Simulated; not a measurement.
MgCl2 (P-4m2) from a database structure (r2SCAN+rVV10 geometry), in the program:

```cif
data_structure
_symmetry_space_group_name_H-M 'P-4m2'
_symmetry_Int_Tables_number 115
_cell_length_a 3.8549
_cell_length_b 3.8549
_cell_length_c 5.2441
_cell_angle_alpha 90.000
_cell_angle_beta 90.000
_cell_angle_gamma 90.000
_cell_volume 77.93
loop_
_atom_site_label
_atom_site_type_symbol
_atom_site_symmetry_multiplicity
_atom_site_Wyckoff_symbol
_atom_site_fract_x
_atom_site_fract_y
_atom_site_fract_z
_atom_site_occupancy
Mg1 Mg 1 b 0.50000 0.50000 0.00000 1
Cl1 Cl 2 g 0.00000 0.50000 0.25549 1
```

G0W0@r2SCAN with 293 empty bands, a screening cutoff of 140 eV and a 4×4×4 mesh (PAW, contour deformation) gives 8.156 eV over the mesh points, from an r2SCAN gap of 5.741 eV; it sums over 305 bands with 303 plane waves in the screening and a wave cutoff of 500 eV. No extrapolation in bands, cutoff or mesh was made for G0W0. No spin polarisation and no zero-point or thermal motion.

(1) Estimate the gap with potentials of the kind norm-conserving.

(2) Another run gave a Kohn-Sham gap of 5.741 eV and a G0W0 gap of 8.247 eV, summing over 550 bands with 545 plane waves in the screening and a wave cutoff of 500 eV. What was changed?

Answers

(1) 8.150 eV (-0.006 eV), from a Kohn-Sham gap of 5.743 eV.

(2) Empty bands 538, screening cutoff 210 eV. The counts of bands and plane waves show it.

Run times: 3 timed runs behind this (inputs of 3 atoms) took 1.8 to 8.1 min of wall time each, on 2 threads of Intel Xeon 6975P-C (Granite Rapids). Launch command: `dft run input.yaml --threads 2 --pin off --max-ram 3686MiB --backend cpu --events-out ev --progress --plain --runs-dir out`. The hosts were shared with other jobs. The program was a development build.
